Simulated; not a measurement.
# TePt (R-3m): further runs

The runs below take TePt through relaxation of cell and atoms, with PBE, PBE+U.

Everything below comes from runs of the program. Logs are shortened: lines on timing, memory, paths and dates and some standing lists are left out, and cuts for length are marked.

## 1. The structure

It takes space group R-3m (No. 166, trigonal). The conventional cell has a = 3.963 Å, b = 3.963 Å, c = 19.983 Å, α = 90.00°, β = 90.00°, γ = 120.00°. Pt (site symmetry 3m) has 3 Te at 2.59 Å and 3 Pt at 2.72 Å as nearest neighbours. Te (site symmetry 3m) is surrounded by 3 Pt at 2.59 Å.

## 2. Relaxation of cell and atoms, PBE

input.yaml reads:

```yaml
crystal:
  lattice:
    - [1.9815661262, 1.1440577364, 6.6610334788]
    - [-1.9815661262, 1.1440577364, 6.6610334788]
    - [0.0, -2.2881154728, 6.6610334788]
  atoms:
    - { symbol: Pt, position: [0.1296666667, 0.1296666667, 0.1296666667] }
    - { symbol: Pt, position: [0.8703333333, 0.8703333333, 0.8703333333] }
    - { symbol: Te, position: [0.402, 0.402, 0.402] }
    - { symbol: Te, position: [0.598, 0.598, 0.598] }
hamiltonian:
  xc: pbe
  pseudopotentials: { kind: paw }
kpoints:
  mp_grid: { grid: [8, 8, 8] }
scf:
  occupations: { method: fermi_dirac, width: 0.05 }
output:
  forces: true
  stress: true
  eigenvalues: true
  write_density: true
  write_potential: true
  elf: true
  volumetric_format: npy
relax:
  f_tol: 0.01
  max_steps: 40
  cell: { stress_tol: 0.05 }
```

Potentials or basis: built-in PAW.

Started as:

```sh
$ dft run input.yaml --threads 2 --pin off --max-ram 5632MiB --backend cpu --events-out ev --progress --plain --runs-dir out
```

What it wrote:

```text
Warning: RAYON_NUM_THREADS=2 ignored (pool sized by the plan → 2); use --threads N
basis.fft_grid_basis auto: the FFT boxes are laid along the combinations [[1, -1, 0], [0, 1, 0], [0, -1, 1]] of the cell's own vectors, 3.963, 7.043 and 3.963 Å long. The dense box has 27×48×27 points. Along the cell's own vectors, as sized, it would have 48×48×48, 3.16 times as many. Of the 12 symmetry operations that the crystal satisfies within crystal.symmetry.tolerance (time reversal apart; of a slab, those that keep its plane) the dense box along the cell's own vectors carries 12, and the one as laid loses 8 of those. basis.fft_grid_basis: typed keeps the cell's own vectors: state it where this run's energies or levels are differenced outside the engine with another run's, or held beside a run that keeps those vectors. Those combinations have planes normal to reciprocal vector 3, as the cell's own vectors have. Each planar average written beside output.write_density, output.write_potential has a row for each plane of the box: 27. The volumetric files lie along those combinations, not along the cell's own vectors: a cube or XSF file states them, and fields.json those of NumPy files.
Engine: dft, aarch64-unknown-linux-gnu
Pseudopotentials: kind: paw
Pseudopotential: Pt, paw, valence charge 18, recommended cutoff 420 eV (normal), Pt.paw
Pseudopotential: Te, paw, valence charge 16, recommended cutoff 420 eV (normal), Te.paw
Functional definition: PBE
  parameter kappa = 0.804
  parameter beta = 0.06672455060314922
  exchange = pbe_x(kappa = kappa, mu = beta*pi^2/3)
  correlation = pbe_c(beta = beta)
Crystal: 4 atoms, lattice volume = 90.604 Å³
Basis set: ecut = 420 eV, 1775 PW (Γ), FFT grids on a1−a2, a2, −a2+a3, exchange–correlation on 54×96×54 points (8 copies of the dense FFT grid, shifted against one another)
Bands: 41, of which v1, the nominal top of the filled ones, is band 34 counted from 1 (33 counted from 0)
Symmetry: 12 space group operations
Space group: R-3m (ITA 166), of the structure as read, at distance tolerance 4.5e-5 Å
k-points: 65 of 512
Non-local potential: Pt, projectors of the file, l = 0: 3, l = 1: 2, l = 2: 2, l = 3: 1
Non-local potential: Te, projectors of the file, l = 0: 2, l = 1: 2, l = 2: 2, l = 3: 2
PAW form: soft (Blöchl's): semilocal exchange-correlation on the pseudo side does not see the compensation charge
PAW one-centre angular grid: Pt, 590 points (default); XC on 64 Gauss nodes
PAW one-centre angular grid: Te, 590 points (default); XC on 64 Gauss nodes
Initial density: superposition of atomic densities (neutral atoms: chi_scale 0, normalization atom), corrected by the library's trained network
Initial wavefunctions: pseudopotential atomic-orbital guess
Functional: x = pbe(κ = 0.804, μ = 0.2195149727645171), c = pbe(β = 0.06672455060314922)
SCF iter   1: F=—  HF=-39007.233424 eV  |F-HF|=—  |Δ(HF+E_count)|=         —  Δρ=4.29e-3  dr2=1.61e-2  ethr=1.77e-3  ⟨swp⟩=6.5  Hψ=10632  notcnv=0  defer=3
preconditioner: auto → LDOS  [metal: Δε(μ)=0.029 eV  Ē_g=8.809 eV  σ=0.050 eV  W_gap=0.14  n_scr=28 (ndim 8)  ℏωp=22.1 eV  f_vac=0.021  D(μ)=2.10/eV (n_scr^D=16)  β→1.0]
SCF iter   2: F=—  HF=-39007.234259 eV  |F-HF|=—  |Δ(HF+E_count)|=   8.35e-4  Δρ=2.18e-3  dr2=4.95e-3  ethr=2.36e-5  ⟨swp⟩=2.0  Hψ=5223  notcnv=0  defer=109
SCF iter   3: F=—  HF=-39007.232874 eV  |F-HF|=—  |Δ(HF+E_count)|=   1.39e-3  Δρ=5.80e-4  dr2=4.13e-4  ethr=7.28e-6  ⟨swp⟩=2.0  Hψ=4426  notcnv=0  defer=109
SCF iter   4: F=—  HF=-39007.232785 eV  |F-HF|=—  |Δ(HF+E_count)|=   8.84e-5  Δρ=1.39e-4  dr2=1.90e-5  ethr=6.08e-7  ⟨swp⟩=2.0  Hψ=4205  notcnv=0  defer=109
SCF iter   5: F=—  HF=-39007.232785 eV  |F-HF|=—  |Δ(HF+E_count)|=   6.61e-7  Δρ=4.28e-5  dr2=1.64e-6  ethr=2.80e-8  ⟨swp⟩=2.0  Hψ=3453  notcnv=0  defer=109
SCF iter   6: F=-39007.232784 eV  HF=-39007.232784 eV  |F-HF|=1.38e-10  |Δ(HF+E_count)|=   1.29e-7  Δρ=1.05e-5  dr2=8.90e-8  ethr=1.47e-10  ⟨swp⟩=12.3  Hψ=20579  notcnv=0
SCF 1 converged in 6 iterations: F = -39007.232784 eV  dr2 = 8.90e-8
relax step   1: F+E_penalty+E_count = -39007.23278441 eV  Δ(F+E_penalty+E_count) = +0.000e0 eV  max|allowed force component| = 3.809e-1 eV/Å  Δτ_max = 0.0000 Å  P = +4.994 GPa  Ω = 90.604 Å³  (6 SCF iters, dr2 threshold 1.00e-7 eV, accepted)
Crystal: 4 atoms, lattice volume = 101.828 Å³
Basis set: ecut = 420 eV, 1967 PW (Γ), FFT grids on a1−a2, a2, −a2+a3, exchange–correlation on 54×96×54 points (8 copies of the dense FFT grid, shifted against one another)
Initial density: handed on by an earlier stage of this run
Initial wavefunctions: those handed on with the density
[... 54 lines left out ...]
Basis set: ecut = 420 eV, 1883 PW (Γ), FFT grids on a1−a2, a2, −a2+a3, exchange–correlation on 54×100×54 points (8 copies of the dense FFT grid, shifted against one another)
Initial wavefunctions: pseudopotential atomic-orbital guess (no wavefunctions were taken with the density)
iter 1 solved again at ethr=1.92e-7 eV; its pass at ethr=3.10e-3 eV (dr2=1.30e-4 eV) is discarded
SCF iter   1: F=—  HF=-39007.291721 eV  |F-HF|=—  |Δ(HF+E_count)|=         —  Δρ=3.16e-4  dr2=3.20e-6  ethr=1.92e-7  ⟨swp⟩=4.0  Hψ=17387  notcnv=0
preconditioner: auto → LDOS  [metal: Δε(μ)=0.025 eV  Ē_g=8.492 eV  σ=0.050 eV  W_gap=0.13  n_scr=28 (ndim 8)  ℏωp=21.5 eV  f_vac=0.027  D(μ)=2.24/eV (n_scr^D=16)  β→1.0]
SCF iter   2: F=—  HF=-39007.292613 eV  |F-HF|=—  |Δ(HF+E_count)|=   8.93e-4  Δρ=2.09e-5  dr2=3.22e-7  ethr=4.71e-9  ⟨swp⟩=2.0  Hψ=4865  notcnv=0
SCF iter   3: F=—  HF=-39007.292613 eV  |F-HF|=—  |Δ(HF+E_count)|=   2.38e-7  Δρ=9.65e-6  dr2=8.81e-8  ethr=4.74e-10  ⟨swp⟩=2.0  Hψ=4865  notcnv=0
SCF iter   4: F=—  HF=-39007.292613 eV  |F-HF|=—  |Δ(HF+E_count)|=   7.09e-8  Δρ=1.58e-6  dr2=2.49e-9  ethr=1.30e-10  ⟨swp⟩=2.0  Hψ=4344  notcnv=0
SCF iter   5: F=—  HF=-39007.292613 eV  |F-HF|=—  |Δ(HF+E_count)|=   4.50e-9  Δρ=3.93e-7  dr2=1.78e-10  ethr=3.66e-12  ⟨swp⟩=2.0  Hψ=4353  notcnv=0
SCF iter   6: F=-39007.292613 eV  HF=-39007.292613 eV  |F-HF|=7.28e-12  |Δ(HF+E_count)|=  2.91e-10  Δρ=1.35e-7  dr2=2.41e-11  ethr=1.00e-12  ⟨swp⟩=6.7  Hψ=13225  notcnv=0
SCF 7 converged in 6 iterations: F = -39007.292613 eV  dr2 = 2.41e-11
relax step   7: F+E_penalty+E_count = -39007.29261312 eV  Δ(F+E_penalty+E_count) = -1.276e-3 eV  max|allowed force component| = 6.184e-3 eV/Å  Δτ_max = 0.0000 Å  P = -0.009 GPa  Ω = 95.608 Å³  stress off target by 2.16e-2 GPa  SCF on the basis re-selected at this cell (its energy is not comparable with the rows above)  (6 SCF iters)
basis re-selected at this cell: Δ(F+E_penalty+E_count) = -1.276e-3 eV, ΔP = -0.010 GPa vs the last step (what re-selecting the basis moved, of the pressure what is left beyond the Pulay correction that the steps carried, after the strain that the cell walked since its last selection, with what the two solves' SCF thresholds leave and, on support functions, any second-order correction that the steps lacked; it is no measure of the basis error at this ecutwfc). The dense FFT grid was sized anew with the basis: this SCF ran on 27×50×27 points, the steps before it on 27×48×27, so part of this shift can come from that change (see relax.cell in the input reference). This SCF's stress stands 2.16e-2 GPa from its target on what of the cell is left free (relax.cell.stress_tol is 5.00e-2 GPa) and its largest allowed force component is 6.18e-3 eV/Å (relax.f_tol is 1.00e-2 eV/Å): within both
SCF converged after 6 iterations
Free energy (F): -39007.292613 eV
Harris-Foulkes:  -39007.292613 eV  (|F-HF|=7.28e-12)
Internal energy: -39007.274314 eV  (E = F + TS)
E sigma→0 (E₀):  -39007.283463 eV
Entropy (-TS):   -0.018299 eV (-4.575 meV/atom)
Fermi energy:    13.537337 eV
--- Per-component energies (eV) ---
  E_band       = -988.571478
  E_kinetic    = 1637.795998
  E_local      = -7379.776011  (includes V_loc(G=0)·N_el)
  E_nonlocal   = -221.500622
  E_hartree    = 3564.298844
  E_xc         = -772.506106
  E_vxc        = -814.460378  (∫ρ·V_xc dr)
  E_paw        = -28233.906584  (= ΣΔE_a)
  E_vpaw       = -1339.228456  (= ΣTr[D̂ρ^β])
  E_aug_tail   = 0.000072  (compensation charges beyond the density's cutoff)
  E_ewald      = -7601.679904
  E_smearing   = -0.018299  (= −TS)
  E_closure    = 0.000000  (closes the sum)
  Σ components = -39007.292613   (vs F -39007.292613, Δ=0.00e0)
--- Forces (eV/Å), atoms counted from 1 ---
  atom   1  Pt     0.00000000     0.00000000     0.00618437
  atom   2  Pt    -0.00000000     0.00000000    -0.00618437
  atom   3  Te     0.00000000    -0.00000000    -0.00363555
  atom   4  Te    -0.00000000     0.00000000     0.00363555
  max |Σ_I F_I| component: 1.73e-18 eV/Å
--- Stress (GPa, compression-positive) ---
       -0.003288      -0.000000      -0.000000
       -0.000000      -0.003288       0.000000
       -0.000000       0.000000      -0.021580
  P = ⅓ Tr σ = -0.0094 GPa (-0.094 kbar)
--- Band table (eV; the first three rows and the last of 65) ---
  k-point 0: bands = ["-84.7834", "-84.7649", "-39.1230", "-39.1230", "-39.0054", "-39.0054", "-38.9493", "-38.8600", "-23.7798", "-23.7798", "-23.7782", "-23.7782", "-23.7537", "-23.7537", "-23.7517", "-23.7517", "-23.7441", "-23.7418", "0.5479", "1.8702", "7.0710", "8.2797", "8.2797", "8.9232", "8.9232", "9.3167", "10.6155", "10.6155", "11.6590", "11.6590", "11.8561", "14.1796", "14.2248", "14.2248", "14.6783", "16.1822", "16.1822", "18.0896", "19.5489", "19.8653", "19.8653"]
  k-point 1: bands = ["-84.7828", "-84.7655", "-39.1251", "-39.1227", "-39.0179", "-39.0036", "-38.9373", "-38.8605", "-23.7798", "-23.7794", "-23.7783", "-23.7777", "-23.7539", "-23.7537", "-23.7518", "-23.7514", "-23.7438", "-23.7415", "0.6964", "1.9261", "7.2210", "8.3111", "8.3436", "8.7243", "9.1174", "9.3741", "10.2779", "10.4025", "11.6269", "11.6672", "11.9204", "12.9550", "14.1260", "14.4806", "15.1903", "15.5548", "15.8276", "18.7881", "19.0409", "19.7498", "20.2304"]
  k-point 2: bands = ["-84.7810", "-84.7672", "-39.1298", "-39.1217", "-39.0397", "-38.9993", "-38.9165", "-38.8625", "-23.7800", "-23.7786", "-23.7785", "-23.7767", "-23.7545", "-23.7538", "-23.7521", "-23.7508", "-23.7431", "-23.7408", "1.0910", "2.0795", "7.4706", "7.9458", "8.4386", "8.9183", "9.3834", "9.6250", "10.0070", "10.1814", "11.3488", "11.5057", "11.7590", "11.9573", "13.0557", "13.8140", "14.6383", "15.1877", "16.5899", "17.8161", "18.8762", "20.0986", "20.9663"]
  k-point 64: bands = ["-84.7834", "-84.7649", "-39.1230", "-39.1230", "-39.0054", "-39.0054", "-38.9493", "-38.8601", "-23.7798", "-23.7798", "-23.7781", "-23.7781", "-23.7541", "-23.7541", "-23.7512", "-23.7512", "-23.7441", "-23.7418", "1.0968", "1.1054", "8.3010", "8.3010", "8.3840", "8.7006", "8.8759", "8.8759", "10.6251", "10.6251", "11.6711", "11.6711", "11.8892", "11.9890", "14.6746", "14.6746", "15.4779", "15.4779", "16.7755", "17.9287", "18.5034", "20.2306", "20.2306"]
--- Relaxed structure (6 steps of the walk, 5 accepted, 1 SCFs on fresh bases) ---
  F+E_penalty+E_count = -39007.29261312 eV   max|allowed force component| = 6.184e-3 eV/Å   (the final SCF, on the basis selected at the relaxed cell)
  cell:  # Å, volume = 95.6083 Å³
    - [2.008464110040822, 1.1595872945897703, 6.841904643870712]
    - [-2.008464110040822, 1.1595872945897703, 6.841904643870712]
    - [6.068644644007624e-34, -2.3191745891795406, 6.841904643870712]
  atoms:
    - { symbol: Pt, position: [0.13060557801819456, 0.13060557801819456, 0.13060557801819456] }
    - { symbol: Pt, position: [0.8693944219818055, 0.8693944219818055, 0.8693944219818055] }
    - { symbol: Te, position: [0.4037357719055754, 0.4037357719055754, 0.4037357719055754] }
    - { symbol: Te, position: [0.5962642280944246, 0.5962642280944246, 0.5962642280944246] }
```

It took 87 s on 2 threads of Arm Neoverse N1, shared host; peak memory 0.51 GiB.

Results:

```
Free energy                            : -39007.2926 eV
Relaxed volume                         : 23.90 Å³/atom
Relaxed cell                           : a = 7.224 Å, b = 7.224 Å, c = 7.224 Å, α = 32.28°, β = 32.28°, γ = 32.28°
Space group after relaxing (to 0.05 Å) : R-3m (No. 166)
Energy gained by relaxing              : 15.0 meV/atom
Ionic steps                            : 6
Pressure after relaxing                : 0.0 GPa
Largest force after relaxing           : 0.006 eV/Å
Band gap on the k mesh                 : none (metal or under the smearing width)
```

Forces in eV/Å, atoms in the order of the input:
```
Pt   0.000  0.000  0.006
Pt   0.000  0.000 -0.006
Te   0.000  0.000 -0.004
Te   0.000  0.000  0.004
```

Step by step:
```
step  energy change (eV)  largest force (eV/Å)  volume (Å³)
   1              0.0000                0.3809        90.60
   2             -0.0582                0.0410        95.57
   3             -0.0583                0.0396        95.72
   4             -0.0584                0.0148        95.73
   5             -0.0586                0.0060        95.61
   6             -0.0598                0.0062        95.61
```

Final structure:
```yaml
crystal:
  lattice:
    - [2.00846, 1.15959, 6.84190]
    - [-2.00846, 1.15959, 6.84190]
    - [0.00000, -2.31917, 6.84190]
  atoms:
    - { symbol: Pt, position: [0.13061, 0.13061, 0.13061] }
    - { symbol: Pt, position: [0.86939, 0.86939, 0.86939] }
    - { symbol: Te, position: [0.40374, 0.40374, 0.40374] }
    - { symbol: Te, position: [0.59626, 0.59626, 0.59626] }
```

Levels at points of the mesh, in eV from the Fermi level:
| k point | band 32 | band 33 | band 34 | band 35 | band 36 | band 37 |
| --- | --- | --- | --- | --- | --- | --- |
| (0.00, 0.00, 0.00) | 0.64 | 0.69 | 0.69 | 1.14 | 2.64 | 2.64 |
| (0.00, 0.00, -0.50) | -1.89 | -1.77 | -1.05 | 0.29 | 1.37 | 1.93 |
| (0.00, -0.50, -0.50) | -1.73 | -1.60 | -1.21 | -1.19 | 2.32 | 3.57 |
| (-0.50, -0.50, -0.50) | -1.55 | 1.14 | 1.14 | 1.94 | 1.94 | 3.24 |

Caveat: the plane-wave basis is chosen anew once the cell has moved, so the energies of steps on either side of that aren't comparable.

## 3. Relaxation of cell and atoms, PBE+U

input.yaml: that of step 2 with these lines changed.

```diff
@@ -13,2 +13,3 @@
   pseudopotentials: { kind: paw }
+  hubbard: { sites: [{ species: Pt, l: d, u_eff: 1.0 }] }
 kpoints:
@@ -21,6 +22,2 @@
   eigenvalues: true
-  write_density: true
-  write_potential: true
-  elf: true
-  volumetric_format: npy
 relax:
```

Potentials or basis: built-in PAW.

Started as:

```sh
$ dft run input.yaml --threads 2 --pin off --max-ram 5632MiB --backend cpu --events-out ev --progress --plain --runs-dir out
```

It took 81 s on 2 threads of Arm Neoverse N1, shared host; peak memory 0.65 GiB.

Results (log left out):

- Free energy: -39006.4708 eV
- Relaxed volume: 23.83 Å³/atom
- Relaxed cell: a = 7.195 Å, b = 7.195 Å, c = 7.195 Å, α = 32.45°, β = 32.45°, γ = 32.45°
- Space group after relaxing (to 0.05 Å): R-3m (No. 166)
- Energy gained by relaxing: 14.3 meV/atom
- Ionic steps: 5
- Pressure after relaxing: 0.0 GPa
- Largest force after relaxing: 0.008 eV/Å
- Band gap on the k mesh: none (metal or under the smearing width)

Forces on the atoms (eV/Å):
```
Pt   0.000  0.000  0.008
Pt   0.000  0.000 -0.008
Te   0.000  0.000 -0.005
Te   0.000  0.000  0.005
```

Step by step:
| step | energy change (eV) | largest force (eV/Å) | volume (Å³) |
| --- | --- | --- | --- |
| 1 | 0.0000 | 0.3892 | 90.60 |
| 2 | -0.0557 | 0.0382 | 95.48 |
| 3 | -0.0560 | 0.0153 | 95.33 |
| 4 | -0.0561 | 0.0075 | 95.32 |
| 5 | -0.0573 | 0.0076 | 95.32 |

Final structure:
```
Pt Te
1.0
     2.01008    1.16052    6.81015
    -2.01008    1.16052    6.81015
     0.00000   -2.32105    6.81015
Pt Te
2 2
Cartesian
  0.0000 0.0000 2.6661
  0.0000 0.0000 17.7643
  0.0000 0.0000 8.2434
  0.0000 0.0000 12.1870
```

Levels at points of the mesh, in eV from the Fermi level:
| k point | band 31 | band 32 | band 33 | band 34 | band 35 | band 36 | band 37 | band 38 |
| --- | --- | --- | --- | --- | --- | --- | --- | --- |
| (0.00, 0.00, 0.00) | -1.88 | 0.68 | 0.68 | 0.68 | 1.20 | 2.65 | 2.65 | 4.60 |
| (0.00, 0.00, -0.50) | -2.64 | -2.04 | -2.00 | -1.01 | 0.32 | 1.33 | 1.99 | 3.68 |
| (0.00, -0.50, -0.50) | -2.54 | -1.94 | -1.59 | -1.23 | -1.23 | 2.33 | 3.66 | 4.71 |
| (-0.50, -0.50, -0.50) | -1.82 | -1.62 | 1.16 | 1.16 | 1.91 | 1.91 | 3.30 | 4.45 |

Eigenvalues of the final occupation matrices:
```tsv
site	spin	trace	eigenvalues
site 1	1	4.52	0.80 0.80 0.97 0.97 0.97
site 2	1	4.52	0.80 0.80 0.97 0.97 0.97
```

Caveat: the plane-wave basis is chosen anew once the cell has moved, so the energies of steps on either side of that aren't comparable; U without spin polarisation on a metal has little footing; the U is typed as a test and isn't derived for this compound.
